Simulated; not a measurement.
Gradients around a point defect in CdS with arsenic replacing S

Defect: arsenic replacing S, cell charge -1, 32 atoms; a supercell of CdS (wurtzite type, P6_3mc) built from a structure deposited in the COD, with the ions relaxed around the defect (PBE).

Space group P3m1 (No. 156); a = 8.3000, c = 13.4740 Å, γ = 120.00°.

| site | Wyckoff | site symmetry | x | y | z |
| --- | --- | --- | --- | --- | --- |
| Cd1 | 1a | 3m. | 0.0000 | 0.0000 | 0.9999 |
| Cd2 | 1a | 3m. | 0.0000 | 0.0000 | 0.4950 |
| Cd3 | 3d | .m. | 0.0043 | 0.5022 | 0.0018 |
| Cd4 | 3d | .m. | 0.9970 | 0.4985 | 0.4997 |
| Cd9 | 3d | .m. | 0.1650 | 0.8350 | 0.2504 |
| Cd10 | 3d | .m. | 0.1669 | 0.8331 | 0.7473 |
| Cd15 | 1c | 3m. | 0.6667 | 0.3333 | 0.2437 |
| Cd16 | 1c | 3m. | 0.6667 | 0.3333 | 0.7551 |
| As | 1a | 3m. | 0.0000 | 0.0000 | 0.1878 |
| S18 | 1a | 3m. | 0.0000 | 0.0000 | 0.6855 |
| S19 | 3d | .m. | 0.0027 | 0.5013 | 0.1890 |
| S20 | 3d | .m. | 0.9963 | 0.4981 | 0.6882 |
| S25 | 3d | .m. | 0.1685 | 0.8315 | 0.4419 |
| S26 | 3d | .m. | 0.1678 | 0.8322 | 0.9338 |
| S31 | 1c | 3m. | 0.6667 | 0.3333 | 0.4347 |
| S32 | 1c | 3m. | 0.6667 | 0.3333 | 0.9424 |

One atom of each set is listed.

Method: Kohn–Sham DFT, PBE, plane waves and PAW, scalar-relativistic, 420 eV cutoff, Γ-centred 3×3×2 k-points, Fermi–Dirac smearing 0.01 eV, cell charge -1.

Conventions: |V_zz| ≥ |V_yy| ≥ |V_xx|, η = (V_xx − V_yy)/V_zz, C_Q = eQV_zz/h.

Moments used: Q(75As) = 311.0 mb; Q(33S) = -69.40 mb. A dash for C_Q marks nuclei without such a moment.

The last gradient column comes from a run on the pure host: its own cell of 4 atoms at the same lattice, PBE, 9×9×5 k-points, ions relaxed with PBE. Small differences can come from the two k-meshes.

Q: List the sites by distance from the defect with their parameters.

A: The run is not spin-polarised.

```csv
site,atoms alike,distance (Å),V_zz (10²¹ V/m²),η,C_Q (MHz),V_zz (η) in the pure host
As,1,0.00,2.74,0.00,20.6,S -0.067 (0.00)
Cd9,3,2.52,-7.69,0.37,–,0.29 (0.00)
Cd1,1,2.53,-7.41,0.00,–,0.29 (0.00)
Cd2,1,4.14,2.66,0.00,–,0.29 (0.00)
S19,3,4.15,-2.66,0.29,4.46,-0.067 (0.00)
S26,3,4.19,-1.53,0.67,2.56,-0.067 (0.00)
Cd16,1,7.55,-1.54,0.00,–,0.29 (0.00)
S20,3,7.91,-0.54,0.38,0.901,-0.067 (0.00)
```

The nearest sites are listed, then the nearest (where missing) and the farthest of each element: 8 of 16 sites, with |V_zz| up to 3.64 on the others.

Against the pure host, among the host's own atoms, the gradient tensor moves most on Cd1 at 2.53 Å, by 7.70 along its most changed direction (V_zz from 0.29 to -7.41); on S20, the farthest listed (7.91 Å), it moves by 0.48. On Cd9, S19 and S26 the largest value lies along another axis than in the host, so the two V_zz can't be compared directly. On Cd1 and Cd16 the defect's part outweighs the host's, and V_zz turns sign along the same axis.

The impurity has 4 Cd at 2.52–2.53 Å.

The defect repeats with the cell of 32 atoms, so it feels its images. S19, Cd16 and S20 lie about as near to a second image as to the first, so V_zz and η there (zeros too) aren't those beside a lone defect. The relaxation keeps the site symmetry 3m of the start, so the impurity can move only along its axis; a start off the site could end lower. A uniform background compensates the cell's charge. Without spin–orbit coupling (the program notes it for Cd) the gradients can shift by some per cent, and by up to a factor of two as the program warns. With a gap of 0.3 eV on this mesh, small gradients can still move by 0.1 × 10²¹ V/m² or more as the k-mesh gets denser.

Of two timed runs behind this (inputs of 4 to 32 atoms), the shorter needed 51 s of wall time and the longer 2.7 min, on 1 to 4 threads of Arm Neoverse N1 or Arm Neoverse V1. Launch command of the longer: `dft run input.yaml --threads 4 --pin off --max-ram 8192MiB --backend cpu --events-out ev --progress --plain --runs-dir out`. The machines were shared with other jobs. The program was a development build.
